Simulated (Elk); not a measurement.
MgS (Niningerite): electron localisation function with LDA

The system is MgS (Niningerite).

```
S Mg
1.0
     0.00000    2.60165    2.60165
     2.60165    0.00000    2.60165
     2.60165    2.60165    0.00000
S Mg
1 1
Cartesian
  2.6016 2.6016 2.6016
  0.0000 0.0000 0.0000
```

| Item | Value |
| --- | --- |
| Program | Elk 11.2.3 (patched build) |
| Task | electron localisation function |
| Functional | LDA |
| Potentials or basis | APW+lo light |
| rgkmax | 7 |
| k mesh | 6 × 6 × 6 |
| Occupations | fermi-dirac, width 0.1 eV |
| Spin | no spin polarisation |
| Radii scaled by | 0.95 |
| Offset of the k mesh (vkloff) | [0.5, 0.5, 0.5] |
| Local orbitals added to the species files | ["S d", "Mg d"] |
| tasks | [0, 53, 33, 43] |
| Muffin-tin radii | S 2.09, Mg 2.09 bohr |
| gmaxvr | 12 |
| lmaxo | 7 |
| nempty | 8 |
| epspot | 1e-06 |
| epsengy | 1e-05 |
| maxscl | 120 |
| isgkmax | -2 |
| tshift | no |

```
Band gap on the k mesh : 2.91 eV, indirect (least direct gap 3.98 eV)
```

Levels at points of the mesh, in eV from the valence-band top:
```csv
k point,band 5,band 6,band 7,band 8,band 9,band 10,band 11,band 12
"(0.08, 0.08, 0.08)",-12.54,-0.50,0.00,0.00,3.98,7.65,7.99,7.99
```

It took 3.9 s on 4 threads of AMD EPYC 7R13 Processor (Zen 3) (shared host), peak memory 0.09 GiB.

Caveat: the basis is light, so values aren't converged; some core charge leaks from the spheres. A k mesh can miss the band edges.
